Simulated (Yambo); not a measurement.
The system is SnS2 (Berndtite-2T).

```
CELL_PARAMETERS angstrom
3.63900 0.00000 0.00000
-1.81950 3.15147 0.00000
0.00000 0.00000 5.86800
ATOMIC_POSITIONS crystal
Sn 0.00000 0.00000 0.00000
S 0.66667 0.33333 0.75000
S 0.33333 0.66667 0.25000
```

Base run:

```yaml
Program: Yambo 5.3.0
Functional: PBEsol
Potentials_or_basis: PseudoDojo 0.4.1 SR PBEsol standard
Cutoff: 980 eV
Density_cutoff: 3918 eV
k_mesh: 9 × 9 × 6
Occupations: fixed
Spin: no spin polarisation
```

Its results: band gap on the k mesh, mean-field level 1.28 eV, indirect (least direct gap 1.85 eV).

Task: The run is repeated on the same cell with these changes: k mesh from 9 × 9 × 6 to 3 × 3 × 2. What comes out?

Result: Band gap on the k mesh, mean-field level 1.81 eV, indirect (least direct gap 1.85 eV).

Caveats: some runs use coarse meshes; spin-orbit coupling is left out, which moves the levels of the heavy elements; an odd mesh through Γ misses points on the zone boundary, where band edges often lie; this k mesh misses the band edges, so its gaps are larger than the crystal's (some runs).

Of two timed runs behind this (inputs of 3 atoms), the shorter needed 2.9 s of wall time and the longer 35 s, on one thread of Arm Neoverse N1 or Arm Neoverse V1. The hosts were shared with other jobs, which can slow a run. The ground-state runs before Yambo's aren't counted.
